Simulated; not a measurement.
# BaAlSiH (P3m1): G0W0 against its settings

BaAlSiH (P3m1) from a database of computed structures, relaxed with r2SCAN; one-shot G0W0 without spin-orbit coupling. (Simulation; spin polarisation is off.)

```yaml
crystal:
  lattice:
    - [4.31893, 0.00000, 0.00000]
    - [-2.15947, 3.74031, 0.00000]
    - [0.00000, 0.00000, 5.25328]
  atoms:
    - { symbol: Ba, position: [0.00000, 0.00000, 0.00136] }
    - { symbol: Al, position: [0.66667, 0.33333, 0.46351] }
    - { symbol: Si, position: [0.33333, 0.66667, 0.54302] }
    - { symbol: H, position: [0.66667, 0.33333, 0.13501] }
```

Gaps are read over the mesh points alone. G0W0 values are finite-basis, finite-mesh values.
```csv
start,potentials,frequency model,mesh,empty bands,screening cutoff (eV),Kohn-Sham gap (eV),G0W0 gap (eV),rough cost
r2SCAN,PAW,contour deformation,6×6×4,137,80,1.00,1.29,3 core-minutes
r2SCAN,PAW,contour deformation,6×6×4,319,140,1.00,1.32,14 core-minutes
HSE06,PAW,contour deformation,6×6×4,319,140,1.24,1.44,30 core-minutes
```

The quasiparticle gap on this mesh is 1.32 eV (A to M), against 1.00 eV from r2SCAN: +0.32 eV. Renormalisation factors Z lie between 0.70 and 0.77.

Raising bands and cutoff together moves the gap by +0.03 eV (80 to 140 eV); the last step is still large, so the basis limit isn't reached. Starting from HSE06 (1.24 eV against r2SCAN's 1.00 eV) gives 1.44 eV, +0.12 eV from G0W0@r2SCAN at the same screening cutoff. r2SCAN runs take a wave cutoff of 500 eV.

Hardware used for the timed runs behind this: 2 threads of Intel Xeon 6975P-C (Granite Rapids). The hosts were shared with other jobs. The program was a development build.
